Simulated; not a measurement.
Relaxation of Ta₂H

Theory: DFT PBE, scalar-relativistic, plane waves, PAW. (420 eV cutoff, 10×8×8 k-mesh, Gaussian smearing of 0.10 eV, no spin polarisation)

What was changed: uniaxial strain along c, with a, b and atoms relaxed: -2.0 %.

Spin–orbit coupling is left out, which can shift energies with elements as heavy as these.

Input:

```yaml
crystal:
  lattice:
    - [3.4406322968, 0.0, 0.0]
    - [0.0, 4.7948899209, 0.0]
    - [0.0, 0.0, 4.7022733956]
  atoms:
    - { symbol: Ta, position: [0.25, 0.25, 0.2643246929] }
    - { symbol: Ta, position: [0.25, 0.75, 0.7356753071] }
    - { symbol: Ta, position: [0.75, 0.75, 0.2643246929] }
    - { symbol: Ta, position: [0.75, 0.25, 0.7356753071] }
    - { symbol: H, position: [0.0, 0.0, 0.0] }
    - { symbol: H, position: [0.5, 0.5, 0.0] }
basis:
  ecutwfc: 420
kpoints:
  mp_grid: { grid: [10, 8, 8] }
hamiltonian:
  xc: pbe
scf:
  occupations: { method: gaussian, width: 0.1 }
output:
  forces: true
  stress: true
  eigenvalues: true
relax:
  adjacent_minimum: "off"
  f_tol: 0.008
  max_steps: 40
  cell: { stress_tol: 0.05, fix: [c, angles] }
```

F is the free energy. Steps run on the plane waves of an earlier cell, but the last one, and at times one on the way, on a freshly chosen basis, so a repeated geometry can differ a little in energy. The held parts of the cell keep their stress, so P needn't end at zero.

At step 2 the energy rises: a step can overshoot before the optimiser corrects it.

Steps:

| step | F − F(1) (eV) | largest force component (eV/Å) | V (Å³/atom) | P (GPa) |
| --- | --- | --- | --- | --- |
| 1 | 0.0000 | 0.007 | 12.929 | 2.50 |
| 2 | 0.0169 | 0.105 | 13.238 | -2.17 |
| 3 | -0.0015 | 0.008 | 13.008 | 1.27 |
| 4 | -0.0015 | 0.004 | 13.005 | 1.30 |
| 5 | -0.0019 | 0.004 | 13.005 | 1.30 |

Relaxed structure:

```
CELL_PARAMETERS angstrom
3.45310 0.00000 0.00000
0.00000 4.80574 0.00000
0.00000 0.00000 4.70227
ATOMIC_POSITIONS crystal
Ta 0.25000 0.25000 0.26429
Ta 0.25000 0.75000 0.73571
Ta 0.75000 0.75000 0.26429
Ta 0.75000 0.25000 0.73571
H 0.00000 0.00000 0.00000
H 0.50000 0.50000 0.00000
```

It takes space group C222 (No. 21, orthorhombic). The conventional cell has a = 3.453 Å, b = 4.806 Å, c = 4.702 Å, α = 90.00°, β = 90.00°, γ = 90.00°. Ta (site symmetry 2) has 2 H at 1.93 Å as nearest neighbours. H (site symmetry 222) has 4 Ta at 1.93 Å as nearest neighbours.

The run converged. The run took of the order of 100 core-seconds.